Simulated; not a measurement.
The calculation used an electronic-structure code, DFT r2SCAN, scalar-relativistic, plane waves, PAW.

Plane waves to 500 eV, a k mesh through Γ of 9×9×9 on the computed 4-atom cell and Gaussian smearing (0.02 eV); no spin polarisation.

Structure with the computed forces (eV/Å) in the last three columns:

```xyz
4
Lattice="1.6567 0.9565 6.2826 -1.6567 0.9565 6.2826 0.0000 -1.9130 6.2826" Properties=species:S:1:pos:R:3:forces:R:3 pbc="T T T" pressure_GPa=-9.48
K     0.0000    0.0000    0.0000    0.0000    0.0000    0.0000
Sc    0.0000    0.0000    9.4239    0.0000    0.0000    0.0000
O     0.0000    0.0000   14.5850    0.0000    0.0000    0.5960
O     0.0000    0.0000    4.2628    0.0000    0.0000   -0.5960
```

Stress tensor (GPa, compression positive):

```
-9.84  0.00  0.00
 0.00 -9.84  0.00
 0.00  0.00 -8.77
```

Timing: the r2SCAN single point behind this (4 atoms in its input) needed 12 s on one thread (processor not recorded). The program was a development build.
